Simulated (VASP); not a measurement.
Runs of VASP 6.6.1 on SrSi2. The structure is cubic, space group P4_332 (No. 212). Conventional cell: a = 6.497 Å, b = 6.497 Å, c = 6.497 Å, α = 90.00°, β = 90.00°, γ = 90.00°. Around Sr (site symmetry 32) lie 8 Si at 3.23 to 3.35 Å. Si (site symmetry 3) has 3 Si at 2.38 Å as nearest neighbours. The cell comes from a database or a generator and needn't be the stable form of this composition.

| k mesh | cutoff (eV) | smearing | gap on the mesh (eV) | pressure (GPa) | largest force (eV/Å) |
| --- | --- | --- | --- | --- | --- |
| 8 × 8 × 8 | 520 | gaussian 0.1 eV | none | 0.0 | 0.01 |
| 6 × 6 × 6 | 700 | gaussian 0.1 eV | none | 0.0 | - |
| 6 × 6 × 6 | 900 | gaussian 0.1 eV | none | 0.0 | - |
| 6 × 6 × 6 | 520 | gaussian 0.5 eV | none | 0.0 | (a) |

Alike in all rows: task single point; level PBEsol; potentials or basis VASP PAW PBE potentials, release 64 (Sr_sv, Si); no spin polarisation; cell as given.

Estimate the missing entries.

(a) 0.03.

Caveats: the PAW data sets were made with another functional, which shifts forces and pressure a little.

A k mesh can miss the band edges, and the runs leave out spin-orbit coupling on Sr.

A gap of «none» marks a metal or a gap under the smearing width.

Run times: 4 timed runs behind this (PBEsol single point; inputs of 12 atoms) took 2.1 to 6.6 min of wall time each, on one MPI rank of Intel Xeon 6975P-C (Granite Rapids). Launch command: `mpirun -np 1 vasp_std > vasp.out`. The hosts were shared with other jobs, which can slow a run.
